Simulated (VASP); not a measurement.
# CdO (Monteponite) (Fm-3m) in VASP: further runs, part 2 of 2

VASP 6.6.1.

### Step 4. Relaxation of cell and atoms, RPBE+D3(BJ)

Contents of INCAR:

```
ALGO     = Normal         # electronic algorithm
EDIFF    = 1E-7           # SCF threshold, eV
EDIFFG   = -0.02          # ionic threshold
ENCUT    = 600            # plane-wave cutoff, eV
GGA      = RP             # functional
IBRION   = 2              # ionic algorithm
ISIF     = 3              # what is computed and relaxed
ISMEAR   = -1             # smearing method
IVDW     = 12             # dispersion correction
LASPH    = True           # aspherical terms in the spheres
LCHARG   = False          # write CHGCAR
LREAL    = False          # projectors in reciprocal space
LWAVE    = False          # write WAVECAR
NELM     = 60             # most SCF steps
NSW      = 60             # ionic steps
PREC     = Accurate       # precision mode
SIGMA    = 0.05           # smearing width, eV
```

Contents of KPOINTS:

```
k-points
0
Gamma
  10 10 10
```

Contents of POSCAR:

```
CdO
1.0
    0.0000000000      2.3495000000      2.3495000000
    2.3495000000      0.0000000000      2.3495000000
    2.3495000000      2.3495000000      0.0000000000
Cd O
1 1
Direct
    0.0000000000      0.0000000000      0.0000000000
    0.5000000000      0.5000000000      0.5000000000
```

Potentials or basis: VASP PAW PBE potentials, release 64 (Cd, O).

On the command line:

```
cat potpaw_PBE.64/Cd/POTCAR potpaw_PBE.64/O/POTCAR > POTCAR
mpirun -np 1 vasp_std > vasp.out
```

OUTCAR:

```text
EDIFF = 1E-7
   EDIFFG = -0.02
   ENCUT = 600
   GGA = RP
   IBRION = 2
   ISIF = 3
   ISMEAR = -1
   IVDW = 12
   LASPH = True
   LREAL = False
   NELM = 60
   NSW = 60
   PREC = Accurate
 IVDW          = 12

 ion  position               nearest neighbor table
   1  0.000  0.000  0.000-   2 2.35   2 2.35   2 2.35   2 2.35   2 2.35   2 2.35
   2  0.500  0.500  0.500-   1 2.35   1 2.35   1 2.35   1 2.35   1 2.35   1 2.35

  LATTYP: Found a face centered cubic cell.
 ALAT       =     4.6990000000

  Lattice vectors:

 A1 = (   0.0000000000,   2.3495000000,   2.3495000000)
 A2 = (   2.3495000000,   0.0000000000,   2.3495000000)
 A3 = (   2.3495000000,   2.3495000000,   0.0000000000)

Analysis of symmetry for initial positions (statically):
=====================================================================
 Subroutine PRICEL returns:
 Original cell was already a primitive cell.

 Routine SETGRP: Setting up the symmetry group for a
 face centered cubic supercell.

 Subroutine GETGRP returns: Found 48 space group operations
 (whereof 48 operations were pure point group operations)
 out of a pool of 48 trial point group operations.

The static configuration has the point symmetry O_h .

Analysis of symmetry for dynamics (positions and initial velocities):
=====================================================================
 Subroutine PRICEL returns:
 Original cell was already a primitive cell.

 Routine SETGRP: Setting up the symmetry group for a
 face centered cubic supercell.

 Subroutine GETGRP returns: Found 48 space group operations
 (whereof 48 operations were pure point group operations)
 out of a pool of 48 trial point group operations.

The dynamic configuration has the point symmetry O_h .

 Subroutine INISYM returns: Found 48 space group operations
 (whereof 48 operations are pure point group operations),
 and found     1 'primitive' translations

----------------------------------------------------------------------------------------

                                     Primitive cell

  volume of cell :      25.9392

  direct lattice vectors                    reciprocal lattice vectors
     0.000000000  2.349500000  2.349500000    -0.212811236  0.212811236  0.212811236
     2.349500000  0.000000000  2.349500000     0.212811236 -0.212811236  0.212811236
     2.349500000  2.349500000  0.000000000     0.212811236  0.212811236 -0.212811236

  length of vectors
     3.322694765  3.322694765  3.322694765     0.368599874  0.368599874  0.368599874

  position of ions in fractional coordinates (direct lattice)
     0.000000000  0.000000000  0.000000000
     0.500000000  0.500000000  0.500000000

  ion indices of the primitive-cell ions
   primitive index   ion index
                 1           1
                 2           2

----------------------------------------------------------------------------------------

 KPOINTS: k-points

Automatic generation of k-mesh.
 Grid dimensions read from file:
 generate k-points for:   10   10   10

 Generating k-lattice:

  Cartesian coordinates                     Fractional coordinates (reciprocal lattice)
    -0.021281124  0.021281124  0.021281124     0.100000000  0.000000000  0.000000000
     0.021281124 -0.021281124  0.021281124     0.000000000  0.100000000  0.000000000
     0.021281124  0.021281124 -0.021281124     0.000000000  0.000000000  0.100000000

  Length of vectors
     0.036859987  0.036859987  0.036859987

  Shift w.r.t. Gamma in fractional coordinates (k-lattice)
     0.000000000  0.000000000  0.000000000

 Subroutine IBZKPT returns following result:
 ===========================================

 Found     47 irreducible k-points:

 Following reciprocal coordinates:
            Coordinates               Weight
  0.000000  0.000000  0.000000      1.000000
  0.100000  0.000000  0.000000      8.000000
  0.200000  0.000000  0.000000      8.000000
  0.300000  0.000000  0.000000      8.000000
  0.400000  0.000000  0.000000      8.000000
  0.500000  0.000000  0.000000      4.000000
[... 16 lines left out ...]
  0.300000  0.300000  0.000000      6.000000
  0.400000  0.300000  0.000000     24.000000
 [... further k-points ...]
   k-points           NKPTS =     47   k-points in BZ     NKDIM =     47   number of bands    NBANDS=     13
   number of dos      NEDOS =    301   number of ions     NIONS =      2
   total plane-waves  NPLWV =  21952
   dimension x,y,z NGX =    28 NGY =   28 NGZ =   28
   dimension x,y,z NGXF=    56 NGYF=   56 NGZF=   56
   ions per type =               1   1
   NGX,Y,Z   is equivalent  to a cutoff of  14.01, 14.01, 14.01 a.u.
   NGXF,Y,Z  is equivalent  to a cutoff of  28.02, 28.02, 28.02 a.u.
 SYSTEM =  unknown system
   PREC   = accura    normal or accurate (medium, high low for compatibility)
   ISTART =      0    job   : 0-new  1-cont  2-samecut
   ICHARG =      2    charge: 1-file 2-atom 10-const
   ISPIN  =      1    spin polarized calculation?
   LNONCOLLINEAR =      F non collinear calculations
   LSORBIT =      F    spin-orbit coupling
   LASPH  =      T    aspherical Exc in radial PAW
   ENCUT  =  600.0 eV  44.10 Ry    6.64 a.u.   6.64  6.64  6.64*2*pi/ulx,y,z
   NELM   =     60;   NELMIN=  2; NELMDL= -5     # of ELM steps
   EDIFF  = 0.1E-06   stopping-criterion for ELM
   LREAL  =      F    real-space projection
   EDIFFG = -.2E-01   stopping-criterion for IOM
   NSW    =     60    number of steps for IOM
   IBRION =      2    ionic relax: 0-MD 1-quasi-New 2-CG
   NFREE  =      1    steps in history (QN), initial steepest desc. (CG)
   ISIF   =      3    stress and relaxation
   ISYM   =      2    0-nonsym 1-usesym 2-fastsym
   POTIM  = 0.5000    time-step for ionic-motion
   TEBEG  =    0.0;   TEEND  =   0.0 temperature during run
   PSTRESS=    0.0 pullay stress
   NELECT =      18.0000    total number of electrons
   NUPDOWN=      -1.0000    fix difference up-down
   EMIN   =  10.00;   EMAX   =-10.00  energy-range for DOS
   EFERMI =   0.00;   METHOD = LEGACY
   ISMEAR =    -1;   SIGMA  =   0.05  broadening in eV -4-tet -1-fermi 0-gaus
   EFERMI_NEDOS =   21; number of points for ismear=-14 and -15
   IALGO  =     38    algorithm
   IMIX   =      4    mixing-type and parameters
     AMIX     =   0.40;   BMIX     =  1.00
     AMIX_MAG =   1.60;   BMIX_MAG =  1.00
  volume/ion in A,a.u.               =      12.97        87.52
  Fermi-wavevector in a.u.,A,eV,Ry     =   1.449373  2.738918 28.581522  2.100683
  Thomas-Fermi vector in A             =   2.567107
   LORBIT       =      0    0 simple, 1 ext, 2 COOP (PROOUT), +10 PAW based schemes
   GGA     = RP    functional components
   LHFCALC =     F    Hartree Fock is set to
   AEXX    =    0.0000 exact exchange contribution
   IVDW    =    12    specifies the selected vdW correction
   LEPSILON=     F    determine dielectric tensor
   LRPA    =     F    only Hartree local field effects (RPA)
 conjugate gradient relaxation of ions
 non-spin polarized calculation
  energy-cutoff  :      600.00
  volume of cell :       25.94
 maximum number of plane-waves:       893
   NGX = 13   NGY = 13   NGZ = 13

--------------------------------------- Ionic step        1  -------------------------------------------

 number of electron      18.0000002 magnetization

 Free energy of the ion-electron system (eV)
  ---------------------------------------------------
  ext. energy  EPLUGINS =         0.00000000
  ---------------------------------------------------
  free energy    TOTEN  =        -6.87193058 eV

  energy without entropy =       -6.87139207  energy(sigma->0) =       -6.87166132

------------------------ aborting loop because EDIFF is reached ----------------------------------------

 Edisp (eV)   -2.47358

 E8    (eV) :    -1.4812
[... 71 lines left out ...]
--------------------------------------- Ionic step        3  -------------------------------------------

 number of electron      18.0000002 magnetization

 Free energy of the ion-electron system (eV)
  ---------------------------------------------------
  ext. energy  EPLUGINS =         0.00000000
  ---------------------------------------------------
  free energy    TOTEN  =        -6.69850343 eV

  energy without entropy =       -6.69798238  energy(sigma->0) =       -6.69824290

 E-fermi :   2.9737     XC(G=0): -11.8663

 val. band max:        2.8152105395   @ k =   0.5000   0.0000   0.0000
 cond. band min:       3.5655826659   @ k =   0.1000   0.0000   0.0000
 fundamental gap:      0.7503721264
 Fermi energy:         2.9736533388

 k-point     1 :       0.0000    0.0000    0.0000
  band No.  band energies     occupation
      1     -15.1215      2.00000
      2      -4.0545      2.00000
      3      -4.0545      2.00000
      4      -4.0545      2.00000
      5      -3.7026      2.00000
      6      -3.7026      2.00000
      7       1.2409      2.00000
      8       1.2409      2.00000
      9       1.2409      2.00000
     10       2.5830      1.99919
     11      17.9782      0.00000
     12      20.3525      0.00000
     13      20.3525      0.00000
[... 354 lines left out ...]
  band No.  band energies     occupation
      1     -14.4488      2.00000
      2      -4.4771      2.00000
      3      -4.2322      2.00000
      4      -3.7402      2.00000
      5      -3.5305      2.00000
      6      -3.3730      2.00000
      7      -0.8073      2.00000
      8       0.7448      2.00000
      9       0.7948      2.00000
     10       7.6566      0.00000
     11      11.9973      0.00000
     12      14.0398      0.00000
     13      16.7069      0.00000

 [... further k-points ...]

------------------------ aborting loop because EDIFF is reached ----------------------------------------

 Edisp (eV)   -2.69731

 E8    (eV) :    -1.6266
[... 25 lines left out ...]
  FREE ENERGIE OF THE ION-ELECTRON SYSTEM (eV)
  ---------------------------------------------------
  free  energy   TOTEN  =        -9.3958135953 eV

  energy  without entropy=       -9.3952925472  energy(sigma->0) =       -9.39555307

 reached required accuracy - stopping structural energy minimisation
```

Wall time 23 s (1 thread of Intel Xeon 6975P-C (Granite Rapids), shared host); peak memory 0.18 GiB.

Results:

```
Free energy                            : -9.3958 eV
Relaxed volume                         : 12.18 Å³/atom
Relaxed cell                           : a = 3.254 Å, b = 3.254 Å, c = 3.254 Å, α = 60.00°, β = 60.00°, γ = 60.00°
Space group after relaxing (to 0.05 Å) : Fm-3m (No. 225)
Energy gained by relaxing              : 25.2 meV/atom
Ionic steps                            : 3
Pressure after relaxing                : -0.1 GPa
Band gap on the k mesh                 : none (metal or under the smearing width)
Dispersion energy per atom             : -1.349 eV
```

Step by step:
| step | energy change (eV) | largest force (eV/Å) | pressure (GPa) | volume (Å³) |
| --- | --- | --- | --- | --- |
| 1 | 0.0000 | 0.0000 | -9.49 | 25.94 |
| 2 | -0.0151 | 0.0000 | 9.99 | 23.16 |
| 3 | -0.0503 | 0.0000 | -0.06 | 24.36 |

Final structure:
```xyz
2
Lattice="0.0000 2.3007 2.3007 2.3007 0.0000 2.3007 2.3007 2.3007 0.0000" Properties=species:S:1:pos:R:3 pbc="T T T"
Cd    0.0000    0.0000    0.0000
O     2.3007    2.3007    2.3007
```

Levels at points of the mesh, in eV from the Fermi level:
| k point | band 6 | band 7 | band 8 | band 9 | band 10 | band 11 | band 12 | band 13 |
| --- | --- | --- | --- | --- | --- | --- | --- | --- |
| (0.00, 0.00, 0.00) | -6.68 | -1.73 | -1.73 | -1.73 | -0.39 | 15.00 | 17.38 | 17.38 |
| (0.50, 0.00, 0.00) | -6.39 | -4.11 | -0.16 | -0.16 | 4.40 | 7.69 | 12.23 | 12.23 |
| (0.50, 0.50, 0.00) | -5.83 | -4.93 | -2.77 | -2.77 | 4.11 | 8.76 | 11.35 | 13.87 |

Caveat: the PAW data sets were made with another functional, which shifts forces and pressure a little; pairwise dispersion overbinds metals, which lowers pressure and volume; this crystal is a semiconductor, whose small gap the functional closes, so the metal is an error of the method.

### Step 5. Relaxation of cell and atoms, RPBE+D4

Contents of INCAR:

```
PREC = Accurate
ENCUT = 600
EDIFF = 1E-7
ISMEAR = -1
SIGMA = 0.05
LREAL = F
LASPH = T
NELM = 80
ALGO = Normal
ISIF = 3
LWAVE = F
LCHARG = F
GGA = RP
IVDW = 13
IBRION = 2
NSW = 60
EDIFFG = -0.005
```

Contents of KPOINTS:

```
regular mesh
0
Gamma
  10 10 10
```

POSCAR is that of step 4.

On the command line:

```
cat potpaw_PBE.64/Cd/POTCAR potpaw_PBE.64/O/POTCAR > POTCAR
mpirun -np 1 vasp_std > vasp.out
```

It took 22 s on 1 thread of Intel Xeon 6975P-C (Granite Rapids), shared host; peak memory 0.17 GiB.

The run converged. Its results:

```
Free energy                            : -8.2299 eV
Relaxed volume                         : 13.40 Å³/atom
Relaxed cell                           : a = 3.359 Å, b = 3.359 Å, c = 3.359 Å, α = 60.00°, β = 60.00°, γ = 60.00°
Space group after relaxing (to 0.05 Å) : Fm-3m (No. 225)
Energy gained by relaxing              : 6.1 meV/atom
Ionic steps                            : 3
Pressure after relaxing                : 0.0 GPa
Band gap on the k mesh                 : none (metal or under the smearing width)
Dispersion energy per atom             : -0.654 eV
```

Step by step:
| step | energy change (eV) | largest force (eV/Å) | pressure (GPa) | volume (Å³) |
| --- | --- | --- | --- | --- |
| 1 | 0.0000 | 0.0000 | 4.64 | 25.94 |
| 2 | -0.0075 | 0.0000 | -2.59 | 27.38 |
| 3 | -0.0122 | 0.0000 | 0.00 | 26.81 |

Final structure:
```yaml
crystal:
  lattice:
    - [0.00000, 2.37546, 2.37546]
    - [2.37546, 0.00000, 2.37546]
    - [2.37546, 2.37546, 0.00000]
  atoms:
    - { symbol: Cd, position: [0.00000, 0.00000, 0.00000] }
    - { symbol: O, position: [0.50000, 0.50000, 0.50000] }
```

Levels at points of the mesh, in eV from the Fermi level:
```
           k point  band 7  band 8  band 9  band 10  band 11  band 12
(0.00, 0.00, 0.00)   -1.36   -1.36   -1.36    -0.58    14.87    16.71
(0.50, 0.00, 0.00)   -3.88   -0.17   -0.17     4.36     7.00    11.73
(0.50, 0.50, 0.00)   -4.22   -2.29   -2.29     3.69     8.34    11.00
```

Caveat: the PAW data sets were made with another functional, which shifts forces and pressure a little; pairwise dispersion overbinds metals, which lowers pressure and volume; this crystal is a semiconductor, whose small gap the functional closes, so the metal is an error of the method.

### Step 6. For comparison

An earlier run on the cell as given: functional PBE; potentials or basis VASP PAW PBE potentials, release 64 (Cd, O); cutoff 520 eV; k mesh 10 × 10 × 10; occupations fermi-dirac, width 0.05 eV; no spin polarisation.

- Pressure: 7.6 GPa
- Band gap on the k mesh: none (metal or under the smearing width)

### Step 7. Overview

```tsv
task	level	cell	cutoff (eV)	gap on the mesh (eV)	pressure (GPa)	relaxed volume (Å³/atom)
relaxation of cell and atoms	PBEsol+rVV10	relaxed	600	none	0.0	12.95
relaxation of cell and atoms	RPBE+D3	relaxed	600	none	0.0	14.04
relaxation of cell and atoms	RPBE+D3(BJ)	relaxed	600	none	-0.1	12.18
relaxation of cell and atoms	RPBE+D4	relaxed	600	none	0.0	13.40
single point	PBE	as given	520	none	7.6	-
```

Alike in all rows: potentials or basis VASP PAW PBE potentials, release 64 (Cd, O); no spin polarisation; k mesh 10 × 10 × 10; smearing fermi-dirac 0.05 eV.

Caveats: this crystal is a semiconductor, whose small gap the functional closes, so the metal is an error of the method; the PAW data sets were made with another functional, which shifts forces and pressure a little (some runs); pairwise dispersion overbinds metals, which lowers pressure and volume (some runs).

Total energies depend on the potentials used, so only differences within one code and one set of settings carry meaning.
